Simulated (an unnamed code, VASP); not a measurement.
## NaCl in VASP and in the unnamed code

```xyz
2
Lattice="2.9981 0.0000 0.0000 0.0000 2.9981 0.0000 0.0000 0.0000 2.9981" Properties=species:S:1:pos:R:3 pbc="T T T"
Na    0.0000    0.0000    0.0000
Cl    1.4991    1.4991    1.4991
```

Alike in both runs: functional PBEsol; k mesh 8 × 8 × 8; no spin polarisation.

The unnamed code relaxed the structure, and its values are those at the end. VASP's run is a single point on that final structure, the one shown.

```csv
,VASP,unnamed code
version,VASP 6.6.1,unnamed code
potentials or method,"VASP PAW PBE potentials, release 64 (Na_pv, Cl)","scalar-relativistic, plane waves, PAW"
plane-wave cutoff (eV),520,420
occupations,"gaussian, width 0.01 eV",fixed
valence electrons in the cell,14,16
```

|  | VASP | unnamed code | unnamed code less VASP |
| --- | --- | --- | --- |
| gap on the k mesh at the Fermi level (eV) | 4.70 | 4.66 | -0.042 |
| least direct gap on the mesh (eV) | 4.70 | 4.66 | -0.042 |

The two sets of potentials don't hold the same shells in valence.

 A k mesh can miss the band edges. PBEsol gaps usually lie below the measured ones, often by a third to a half.

Time and hardware:

|  | VASP | unnamed code |
| --- | --- | --- |
| wall time | not given | 2.9 s |
| run on | 1 core | 1 thread |
| processor | Intel Xeon 6975P-C (Granite Rapids) | Arm Neoverse V2 |
| launch command | `mpirun -np 1 vasp_std > vasp.out` | `dft run input.yaml --threads 1 --pin off --max-ram 2560MiB --backend cpu --events-out ev --progress --plain --runs-dir out` |

Each time is that of a single run on a shared host, so it is rough. The unnamed code's time covers its whole relaxation, of 4 steps. The unnamed code was a development build.
